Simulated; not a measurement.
# Relaxation of ScCuO2

Aim: in ScCuO2, a database entry, slightly rescaled, relax cell and atoms, then read levels, charges and fields where it ends.

A COD entry behind a cell of this session may itself be a prediction, so a difference from it is no test against experiment.

All numbers below are computed with an electronic-structure code (DFT, r2SCAN, no spin polarisation, plane waves, PAW).

### Step 1. The cell

The structure is hexagonal, space group P6_3/mmc (No. 194). Conventional cell: a = 3.251 Å, b = 3.251 Å, c = 11.417 Å, α = 90.00°, β = 90.00°, γ = 120.00°. Around Sc (site symmetry -3m) lie 6 O at 2.14 Å. Around O (site symmetry 3m) lie 1 Cu at 1.83 Å and 3 Sc at 2.14 Å. Cu (site symmetry -6m2) has 2 O at 1.83 Å as nearest neighbours.

The coordinates stand in the input below.

The first density is read from a saved solution for the starting cell.

### Step 2. The relaxation

Contents of input.yaml:

```yaml
crystal:
  lattice:
    - [3.25050824, 0.0, 0.0]
    - [-1.62525412, 2.81502148, 0.0]
    - [0.0, 0.0, 11.41660045]
  atoms:
    - { symbol: Sc, position: [0.0, 0.0, 0.0] }
    - { symbol: Sc, position: [0.0, 0.0, 0.5] }
    - { symbol: O, position: [0.3333, 0.6667, 0.0894] }
    - { symbol: O, position: [0.6666, 0.3333, 0.5894] }
    - { symbol: O, position: [0.3333, 0.6667, 0.4106] }
    - { symbol: O, position: [0.6667, 0.3334, 0.9106] }
    - { symbol: Cu, position: [0.3333, 0.6667, 0.25] }
    - { symbol: Cu, position: [0.6666, 0.3333, 0.75] }
  symmetry: { tolerance: 0.0003 }
kpoints:
  mp_grid: { grid: [12, 12, 2], shift: [0, 0, 0] }
magnetization:
  spin_polarized: false
scf:
  occupations: { method: fermi_dirac, width: 0.1246 }
  lower_state_search: "off"
hamiltonian:
  pseudopotentials: { kind: paw }
  xc: r2scan
basis:
  ecutwfc: 500
  fft_grid_basis: typed
relax:
  max_steps: 40
  cell: { p_target: 0.0 }
  f_tol: 0.03
output:
  forces: true
  stress: true
  eigenvalues: true
  bader: true
  populations: true
  elf: true
  write_potential: true
  volumetric_format: npy
  dos:
    e_range: [-12, 8]
    de: 0.05
    projected: { site_lists: { Cu: [Cu], O: [O], Sc: [Sc] } }
checkpoint:
  read: saved_state
```

Run with:

```sh
> dft run input.yaml --threads 2 --pin off --max-ram 2560MiB --backend cpu --events-out ev --progress --plain --runs-dir out
```

Log, shortened:

```text
Warning: the atoms were moved onto the symmetric positions of the space group found under crystal.symmetry.tolerance 3.0e-4 (fractional; no operation is sought that the atoms, as they stand in a round, miss by more than twice it, and no atom is moved by as much as it), and the run uses [...]
Warning: RAYON_NUM_THREADS=2 ignored (pool sized by the plan → 2); use --threads N
band count auto-derived: 52 (N_el = 84.0; filled up to band 42; 51 by the electrons, moments and atoms)
[...]
Pseudopotentials: kind: paw
Pseudopotential: Sc, paw, valence charge 11, recommended cutoff 500 eV (meta_gga), Sc.paw
Pseudopotential: O, paw, valence charge 6, recommended cutoff 500 eV (meta_gga), O.paw
Pseudopotential: Cu, paw, valence charge 19, recommended cutoff 500 eV (meta_gga), Cu.paw
Functional definition: r2SCAN
[...]
Crystal: 8 atoms, lattice volume = 104.465 Å³
Basis set: ecut = 500 eV, 2603 PW (Γ), exchange–correlation on 96×96×360 points (64 copies of the dense FFT grid, shifted against one another)
Bands: 52, of which v1, the nominal top of the filled ones, is band 42 counted from 1 (41 counted from 0)
Symmetry: 24 space group operations
Space group: P63/mmc (ITA 194), of the structure as read, at distance tolerance 1.4e-3 Å
k-points: 38 of 288
[...]
SCF iter   1: F=-19828.330294 eV  HF=-19828.322263 eV  |F-HF|=8.03e-3  |Δ(HF+E_count)|=         —  Δρ=8.71e-4  dr2=9.54e-5  dr2_τ=2.53e-3  ethr=1.26e-7  ⟨swp⟩=3.1  Hψ=11836  notcnv=0
[...]
relax step   1: F+E_penalty+E_count = -19828.33058148 eV  Δ(F+E_penalty+E_count) = +0.000e0 eV  max|allowed force component| = 4.563e-2 eV/Å  Δτ_max = 0.0000 Å  P = -3.799 GPa  Ω = 104.465 Å³  (7 SCF iters, dr2 threshold 1.00e-7 eV, accepted)
[...]
relax step   2: F+E_penalty+E_count = -19828.36336657 eV  Δ(F+E_penalty+E_count) = -3.279e-2 eV  max|allowed force component| = 3.911e-2 eV/Å  Δτ_max = 0.0020 Å  P = -0.728 GPa  Ω = 102.057 Å³  energy of the carried Pulay correction = +1.647e-3 eV  (7 SCF iters, dr2 threshold 8.00e-7 eV, accepted)
[...]
SCF iter   5: F=-19828.365193 eV  HF=-19828.365193 eV  |F-HF|=1.52e-8  |Δ(HF+E_count)|=   4.26e-7  Δρ=3.04e-5  dr2=9.63e-7  dr2_τ=6.26e-8  ethr=1.27e-8  ⟨swp⟩=2.0  Hψ=2774  notcnv=0
```

### Step 3. The log goes on

The log, continued:

```text
SCF iter   6: F=-19828.365193 eV  HF=-19828.365193 eV  |F-HF|=1.37e-7  |Δ(HF+E_count)|=   2.35e-7  Δρ=1.48e-5  dr2=2.65e-7  dr2_τ=2.12e-8  ethr=9.52e-10  ⟨swp⟩=9.0  Hψ=12045  notcnv=0
SCF 3 converged in 6 iterations: F = -19828.365193 eV  dr2 = 2.65e-7
relax step   3: F+E_penalty+E_count = -19828.36519281 eV  Δ(F+E_penalty+E_count) = -1.826e-3 eV  max|allowed force component| = 6.163e-2 eV/Å  Δτ_max = 0.0022 Å  P = -0.060 GPa  Ω = 101.716 Å³  energy of the carried Pulay correction = +1.883e-3 eV  (6 SCF iters, dr2 threshold 8.00e-7 eV, accepted)
Crystal: 8 atoms, lattice volume = 101.682 Å³
iter 1 solved again at ethr=7.16e-8 eV; its pass at ethr=3.10e-3 eV (dr2=6.01e-5 eV) is discarded
SCF iter   1: F=-19828.365472 eV  HF=-19828.365453 eV  |F-HF|=1.89e-5  |Δ(HF+E_count)|=         —  Δρ=3.43e-4  dr2=5.60e-5  dr2_τ=8.33e-4  ethr=7.16e-8  ⟨swp⟩=2.0  Hψ=7375  notcnv=0
preconditioner: auto → Resta (q_TF=auto, 2.643 Å⁻¹)  ε∞=5.3  [insulator: Δε(μ)=2.570 eV  Ē_g=14.215 eV  σ=0.125 eV  W_gap=1.00  n_scr=38 (ndim 8)  ℏωp=29.5 eV  f_vac=0.017  D(μ)=0.00/eV (n_scr^D=0)  ε∞_Penn≈5.3]
SCF iter   2: F=-19828.365491 eV  HF=-19828.365508 eV  |F-HF|=1.67e-5  |Δ(HF+E_count)|=   5.50e-5  Δρ=1.39e-4  dr2=9.20e-6  dr2_τ=1.16e-6  ethr=6.67e-8  ⟨swp⟩=2.0  Hψ=3496  notcnv=0
SCF iter   3: F=-19828.365500 eV  HF=-19828.365505 eV  |F-HF|=5.22e-6  |Δ(HF+E_count)|=   2.34e-6  Δρ=1.22e-4  dr2=7.35e-6  dr2_τ=2.77e-7  ethr=1.10e-8  ⟨swp⟩=2.0  Hψ=3574  notcnv=0
SCF iter   4: F=-19828.365504 eV  HF=-19828.365505 eV  |F-HF|=4.36e-7  |Δ(HF+E_count)|=   7.13e-7  Δρ=4.82e-5  dr2=1.07e-6  dr2_τ=1.10e-7  ethr=8.75e-9  ⟨swp⟩=2.0  Hψ=2211  notcnv=0
SCF iter   5: F=-19828.365505 eV  HF=-19828.365505 eV  |F-HF|=2.11e-8  |Δ(HF+E_count)|=   6.14e-8  Δρ=1.40e-5  dr2=1.11e-7  dr2_τ=1.50e-8  ethr=3.90e-10  ⟨swp⟩=8.1  Hψ=11762  notcnv=0
SCF 4 converged in 5 iterations: F = -19828.365505 eV  dr2 = 1.11e-7
relax step   4: F+E_penalty+E_count = -19828.36550487 eV  Δ(F+E_penalty+E_count) = -3.121e-4 eV  max|allowed force component| = 4.516e-3 eV/Å  Δτ_max = 0.0022 Å  P = -0.008 GPa  Ω = 101.682 Å³  energy of the carried Pulay correction = +1.907e-3 eV  (5 SCF iters, dr2 threshold 3.28e-7 eV, accepted)
Initial wavefunctions: pseudopotential atomic-orbital guess (no wavefunctions were taken with the density)
iter 1 solved again at ethr=4.26e-8 eV; its pass at ethr=3.10e-3 eV (dr2=3.58e-5 eV) is discarded
SCF iter   1: F=-19828.363609 eV  HF=-19828.363607 eV  |F-HF|=1.42e-6  |Δ(HF+E_count)|=         —  Δρ=9.06e-5  dr2=1.16e-6  dr2_τ=4.21e-6  ethr=4.26e-8  ⟨swp⟩=3.1  Hψ=11976  notcnv=0
preconditioner: auto → Resta (q_TF=auto, 2.643 Å⁻¹)  ε∞=5.3  [insulator: Δε(μ)=2.573 eV  Ē_g=14.215 eV  σ=0.125 eV  W_gap=1.00  n_scr=38 (ndim 8)  ℏωp=29.5 eV  f_vac=0.017  D(μ)=0.00/eV (n_scr^D=0)  ε∞_Penn≈5.3]
SCF iter   2: F=-19828.363606 eV  HF=-19828.363606 eV  |F-HF|=3.01e-7  |Δ(HF+E_count)|=   8.17e-7  Δρ=6.65e-5  dr2=1.56e-6  dr2_τ=2.95e-7  ethr=1.38e-9  ⟨swp⟩=2.5  Hψ=3307  notcnv=0
SCF iter   3: F=-19828.363606 eV  HF=-19828.363607 eV  |F-HF|=1.14e-6  |Δ(HF+E_count)|=   4.93e-7  Δρ=3.73e-5  dr2=6.99e-7  dr2_τ=5.38e-8  ethr=1.38e-9  ⟨swp⟩=2.0  Hψ=3572  notcnv=0
SCF iter   4: F=-19828.363607 eV  HF=-19828.363607 eV  |F-HF|=2.37e-9  |Δ(HF+E_count)|=   1.81e-7  Δρ=4.45e-6  dr2=1.33e-8  dr2_τ=1.90e-9  ethr=8.32e-10  ⟨swp⟩=2.1  Hψ=3146  notcnv=0
SCF iter   5: F=-19828.363607 eV  HF=-19828.363607 eV  |F-HF|=3.46e-9  |Δ(HF+E_count)|=   8.66e-9  Δρ=3.72e-6  dr2=8.69e-9  dr2_τ=6.00e-10  ethr=1.58e-11  ⟨swp⟩=2.0  Hψ=2820  notcnv=0
SCF iter   6: F=-19828.363607 eV  HF=-19828.363607 eV  |F-HF|=2.15e-10  |Δ(HF+E_count)|=   1.23e-9  Δρ=7.88e-7  dr2=3.42e-10  dr2_τ=7.16e-11  ethr=1.03e-11  ⟨swp⟩=2.0  Hψ=2812  notcnv=0
SCF iter   7: F=-19828.363607 eV  HF=-19828.363607 eV  |F-HF|=1.09e-11  |Δ(HF+E_count)|=  1.46e-10  Δρ=1.66e-7  dr2=2.00e-11  dr2_τ=1.23e-12  ethr=1.00e-12  ⟨swp⟩=5.8  Hψ=8304  notcnv=0
SCF 5 converged in 7 iterations: F = -19828.363607 eV  dr2 = 2.00e-11
relax step   5: F+E_penalty+E_count = -19828.36360666 eV  Δ(F+E_penalty+E_count) = +1.898e-3 eV  max|allowed force component| = 4.679e-3 eV/Å  Δτ_max = 0.0000 Å  P = -0.007 GPa  Ω = 101.682 Å³  stress off target by 3.54e-2 GPa  SCF on the basis re-selected at this cell (its energy is not comparable with the rows above)  (7 SCF iters)
basis re-selected at this cell: Δ(F+E_penalty+E_count) = +1.898e-3 eV, ΔP = +0.001 GPa vs the last step (what re-selecting the basis moved, of the pressure what is left beyond the Pulay correction that the steps carried, after the strain that the cell walked since its last selection, with what the two solves' SCF thresholds leave and, on support functions, any second-order correction that the steps lacked; it is no measure of the basis error at this ecutwfc). This SCF's stress stands 3.54e-2 GPa from its target on what of the cell is left free (relax.cell.stress_tol is 5.00e-2 GPa) and its largest allowed force component is 4.68e-3 eV/Å (relax.f_tol is 3.00e-2 eV/Å): within both
SCF converged after 7 iterations
Free energy (F): -19828.363607 eV
Harris-Foulkes:  -19828.363607 eV  (|F-HF|=1.09e-11)
Internal energy: -19828.363570 eV  (E = F + TS)
E sigma→0 (E₀):  -19828.363588 eV
Entropy (-TS):   -0.000037 eV (-0.005 meV/atom)
Fermi energy:    10.788673 eV
--- Per-component energies (eV) ---
  E_band       = -1346.163621
  E_kinetic    = 1832.741839
  E_local      = -13215.048980  (includes V_loc(G=0)·N_el)
  E_nonlocal   = 1145.846526
  E_hartree    = 5583.767410
  E_xc         = -663.812954
  E_vxc        = -957.844853  (∫ρ·V_xc dr)
  E_paw        = -5929.844791  (= ΣΔE_a)
  E_vpaw       = -1382.874318  (= ΣTr[D̂ρ^β])
  E_aug_tail   = 0.004167  (compensation charges beyond the density's cutoff)
  E_vtau       = 63.477014  (kinetic-family band-sum trace: ∫τ·v_τ [+ j·A + Jᵃ·Aᵃ] dr)
  E_ewald      = -8580.809824
  E_core_change = -1.206963  (= ΣΔE_core)
  E_smearing   = -0.000037  (= −TS)
  E_closure    = -0.000000  (closes the sum)
  Σ components = -19828.363607   (vs F -19828.363607, Δ=0.00e0)
--- Forces (eV/Å), atoms counted from 1 ---
  atom   1  Sc    -0.00000000    -0.00000000     0.00000000
  atom   2  Sc     0.00000000     0.00000000    -0.00000000
  atom   3  O      0.00000000     0.00000000    -0.00467898
  atom   4  O      0.00000000    -0.00000000    -0.00467898
  atom   5  O      0.00000000     0.00000000     0.00467898
  atom   6  O      0.00000000    -0.00000000     0.00467898
  atom   7  Cu    -0.00000000     0.00000000     0.00000000
  atom   8  Cu     0.00000000    -0.00000000    -0.00000000
  max |Σ_I F_I| component: 6.94e-18 eV/Å
--- Stress (GPa, compression-positive) ---
        0.006467       0.000000       0.000000
        0.000000       0.006467      -0.000000
        0.000000      -0.000000      -0.035367
  P = ⅓ Tr σ = -0.0075 GPa (-0.075 kbar)
--- Band table (eV; the first three rows and the last of 38) ---
  k-point 0: bands = ["-105.6257", "-105.6257", "-61.6360", "-61.6360", "-61.3876", "-61.3876", "-61.3876", "-61.3876", "-41.4229", "-41.4228", "-19.2511", "-19.2484", "-18.8594", "-18.8594", "-18.8594", "-18.8594", "-10.5067", "-10.3330", "-9.4365", "-9.2168", "2.5653", "3.8268", "4.2956", "4.6595", "4.6595", "4.9053", "4.9053", "6.0186", "6.2624", "6.2624", "6.5880", "6.6618", "7.0027", "7.0027", "8.0132", "8.0132", "8.0175", "8.0175", "8.3882", "8.3882", "9.0219", "9.0219", "12.2581", "13.0804", "13.0804", "13.0934", "13.0934", "13.5915", "13.7250", "13.9986", "15.8525", "16.0827"]
  k-point 1: bands = ["-105.6257", "-105.6257", "-61.6360", "-61.6360", "-61.3877", "-61.3877", "-61.3877", "-61.3877", "-41.4229", "-41.4229", "-19.2498", "-19.2498", "-18.8594", "-18.8594", "-18.8594", "-18.8594", "-10.4282", "-10.4282", "-9.3186", "-9.3186", "2.9686", "2.9686", "4.7667", "4.7667", "4.7667", "4.7667", "5.3625", "5.3625", "6.6048", "6.6048", "6.6048", "6.6048", "6.6288", "6.6288", "8.0153", "8.0153", "8.0153", "8.0153", "8.7470", "8.7470", "8.7470", "8.7470", "12.9059", "12.9059", "13.0875", "13.0875", "13.0875", "13.0875", "13.7851", "13.7851", "16.1764", "16.1764"]
  k-point 2: bands = ["-105.6257", "-105.6257", "-61.6360", "-61.6360", "-61.3879", "-61.3879", "-61.3877", "-61.3877", "-41.4188", "-41.4187", "-19.2390", "-19.2364", "-18.9062", "-18.9060", "-18.8665", "-18.8665", "-10.4372", "-10.2627", "-9.4659", "-9.2491", "2.6416", "3.8984", "4.0386", "4.5384", "4.6957", "4.9484", "5.2016", "6.0799", "6.1597", "6.2150", "6.3846", "6.7688", "6.9292", "7.0779", "8.0022", "8.0028", "8.0440", "8.0453", "8.3965", "8.4010", "8.9580", "8.9932", "12.3503", "12.9717", "13.0745", "13.1777", "13.1956", "13.6343", "13.6789", "13.9926", "15.8831", "16.0654"]
  k-point 37: bands = ["-105.6255", "-105.6255", "-61.6356", "-61.6356", "-61.3905", "-61.3905", "-61.3905", "-61.3905", "-41.3531", "-41.3531", "-19.2873", "-19.2873", "-19.2863", "-19.2863", "-19.0391", "-19.0391", "-9.6469", "-9.6469", "-9.4629", "-9.4629", "3.8112", "3.8112", "4.5638", "4.5638", "4.6506", "4.6506", "4.7033", "4.7033", "5.5661", "5.5661", "5.8406", "5.8406", "8.0809", "8.0809", "8.0943", "8.0943", "8.4696", "8.4696", "8.7318", "8.7318", "9.4035", "9.4035", "12.7985", "12.7985", "13.7677", "13.7677", "13.8261", "13.8261", "14.7388", "14.7388", "15.4122", "15.4122"]
--- Relaxed structure (4 steps of the walk, 4 accepted, 1 SCFs on fresh bases) ---
  F+E_penalty+E_count = -19828.36360666 eV   max|allowed force component| = 4.679e-3 eV/Å   (the final SCF, on the basis selected at the relaxed cell)
  cell:  # Å, volume = 101.6817 Å³
    - [3.2158352685527354, 0.0, -2.2153914880404244e-34]
    - [-1.6079176342763677, 2.7849950369526213, 2.2588469288027025e-34]
    - [-4.668607452529773e-34, 4.668607452529773e-34, 11.353362177213189]
  atoms:
    - { symbol: Sc, position: [2.6020852139652103e-17, 5.2041704279304205e-18, -1.35307906791167e-35] }
    - { symbol: Sc, position: [2.6020852139652103e-17, 5.2041704279304205e-18, 0.49999999999999994] }
    - { symbol: O, position: [0.3333333333333333, 0.6666666666666665, 0.08957272556883325] }
    - { symbol: O, position: [0.6666666666666667, 0.33333333333333326, 0.5895727255688332] }
    - { symbol: O, position: [0.3333333333333333, 0.6666666666666665, 0.4104272744311668] }
    - { symbol: O, position: [0.6666666666666667, 0.33333333333333326, 0.9104272744311667] }
    - { symbol: Cu, position: [0.3333333333333333, 0.6666666666666665, 0.24999999999999997] }
    - { symbol: Cu, position: [0.6666666666666667, 0.33333333333333326, 0.7499999999999998] }
--- Löwdin populations: 8 sites ---
  site symbol       q [e]
     0     Sc      9.7909
     1     Sc      9.7909
     2      O      6.8425
     3      O      6.8425
     4      O      6.8425
     5      O      6.8425
     6     Cu     18.3855
     7     Cu     18.3855
  spilling = 0.003299 (of n_electrons = 84.000000)
--- Bader charges: 8 sites ---
  site symbol  charge [e]  shift [e]
     0     Sc      2.0947     0.0008
     1     Sc      2.0947     0.0008
     2      O     -1.3387     0.0032
     3      O     -1.3387     0.0032
     4      O     -1.3387     0.0032
     5      O     -1.3387     0.0032
     6     Cu      0.5828     0.0055
     7     Cu      0.5828     0.0055
  estimated error of the sums over rays = 3.6e-4 e
```

It took 1.7 min on 2 threads of Arm Neoverse V2, shared host; peak memory 0.73 GiB.

Step by step:

```
step  energy from step 1 (eV/cell)  largest force component (eV/Å)  pressure (GPa)  volume (Å³)
   1                        0.0000                          0.0456           -3.80       104.46
   2                       -0.0328                          0.0391           -0.73       102.06
   3                       -0.0346                          0.0616           -0.06       101.72
   4                       -0.0349                          0.0045           -0.01       101.68
   5                       -0.0330                          0.0047           -0.01       101.68
```

Step 1 is the start. Step 5 repeats the geometry before on a plane-wave basis chosen anew for that cell, so the energy can jump there without any move; the table keeps such jumps.

| input's cell | before | after | change |
| --- | --- | --- | --- |
| a (Å) | 3.251 | 3.216 | -1.1 % |
| b (Å) | 3.251 | 3.216 | -1.1 % |
| c (Å) | 11.417 | 11.353 | -0.6 % |
| volume (Å³/atom) | 13.06 | 12.71 | -2.7 % |

### Step 4. States by energy

States per cell by energy window, from dos.tsv and pdos.tsv (tetrahedra; eV from the Fermi level):

```
from    to  total  Cu d   O p  Sc d
-5.5  -5.0   3.46  0.36  2.70  0.25
-5.0  -4.5   4.90  0.60  3.96  0.16
-4.5  -4.0   1.16  0.17  0.89  0.04
-4.0  -3.5   0.44  0.19  0.13  0.01
-3.5  -3.0   2.36  1.97  0.11  0.03
-3.0  -2.5   4.72  4.50  0.09  0.02
-2.5  -2.0   9.18  7.58  1.16  0.24
-2.0  -1.5   2.43  1.74  0.43  0.05
-1.5  -1.0   0.88  0.63  0.11  0.02
-1.0  -0.5   0.00  0.00  0.00  0.00
-0.5   0.0   0.00  0.00  0.00  0.00
 0.0   0.5   0.00  0.00  0.00  0.00
 0.5   1.0   0.00  0.00  0.00  0.00
 1.0   1.5   0.28  0.01  0.02  0.15
 1.5   2.0   2.83  0.20  0.23  1.48
 2.0   2.5   2.46  0.12  0.21  1.55
```

On the mesh the valence top lies at -1.39 eV and the conduction bottom at 1.19 eV on this scale.

### Step 5. Charges

By element, from the tables in the log (a charge is positive for electrons lost): Löwdin charges also hold the electrons that the projection spills.

```
element  atoms  Bader charge (e)  Bader volume (Å³)  Löwdin charge (e)
     Sc      2             +2.09                8.4              +1.21
      O      4             -1.34               13.1              -0.84
     Cu      2             +0.58               16.3              +0.61
```

Löwdin charges rest on a small set of atomic orbitals that misses 0.3 % of the electrons, so they need not add up to the cell's charge and can differ from Bader's even in sign.

### Step 6. Fields in real space

Maps in the plane spanned by a and b at height 0.500 along c (axes of the input's cell), one cell: a runs left to right (10 points from zero), b bottom to top (10 points), 120° apart. Near the nuclei they are pseudo-fields.

Valence density. Ten steps from '0' (0.15 e/Å³) to '9' (7.21 e/Å³), finer at the low end (step k begins (100^(k/10) - 1)/99 of the way up):
```
9841001489
7411111478
3112211344
0012100111
0011000110
0111001210
3443112211
7874111114
9984100148
9973000379
```

ELF. Values, 10 rows by 10 columns:
```
0.44 0.75 0.39 0.05 0.14 0.14 0.05 0.40 0.75 0.45
0.74 0.39 0.06 0.25 0.40 0.25 0.06 0.40 0.74 0.75
0.14 0.05 0.25 0.51 0.51 0.25 0.05 0.15 0.40 0.40
0.05 0.14 0.40 0.51 0.40 0.14 0.05 0.05 0.06 0.05
0.07 0.14 0.25 0.25 0.14 0.07 0.14 0.25 0.25 0.14
0.05 0.05 0.06 0.05 0.05 0.14 0.40 0.51 0.40 0.14
0.14 0.40 0.40 0.15 0.05 0.25 0.51 0.51 0.25 0.05
0.74 0.75 0.74 0.40 0.06 0.25 0.40 0.25 0.06 0.39
0.44 0.45 0.75 0.40 0.05 0.14 0.14 0.05 0.39 0.75
0.03 0.44 0.74 0.14 0.05 0.07 0.05 0.14 0.74 0.44
```

Atoms within 0.2 Å of the plane, in fractions of a and b: Sc at (0.00, 0.00).

Scans along the contacts give these minima of the density:

```
contact  length (Å)  minimum at (fraction)  density (e/Å³)  ELF
 O3–Cu7       1.821   deep in a PAW sphere               –    –
```

```
fraction  O3–Cu7
     0.2    4.82
     0.3    2.58
     0.4    1.27
     0.5   0.858
     0.6    1.54
     0.7    5.52
     0.8    20.1
```

(Smooth valence density in e/Å³ at fractions of each contact.)

### Step 7. Summary of results

```
                            quantity                                                                        value
                               moves                                                                            3
                       energy gained                                                                 4.4 meV/atom
                        largest move                                                                       0.00 Å
space group (0.01 Å), before / after                                                          P6_3/mmc / P6_3/mmc
                                cell  a = 3.216 Å, b = 3.216 Å, c = 11.353 Å, α = 90.00°, β = 90.00°, γ = 120.00°
                              volume                                                       12.71 Å³/atom (-2.7 %)
                 pressure at the end                                                                    -0.01 GPa
                          gap (mesh)                                                            2.57 eV, indirect
                    least direct gap                                                                      2.58 eV
                       Bader charges                                                Sc +2.09, O -1.34, Cu +0.58 e
```

The volume shrank by 2.7 %, and the atoms end where they began within the cell; the energy fell by 4.4 meV per atom. The run held to 24 symmetry operations, so a lower structure without them is not ruled out. The levels show a gap of 2.57 eV, with the least direct gap at 2.58 eV; within 0.7 eV of the edges the states project mainly on Cu d (72 %) and O p (16 %) below and Sc d (52 %) and Cu s (14 %) above. Gaps from semilocal functionals tend to lie below the measured ones. By Bader's partition Sc gives up most (+2.09 e) and O takes most (-1.34 e).
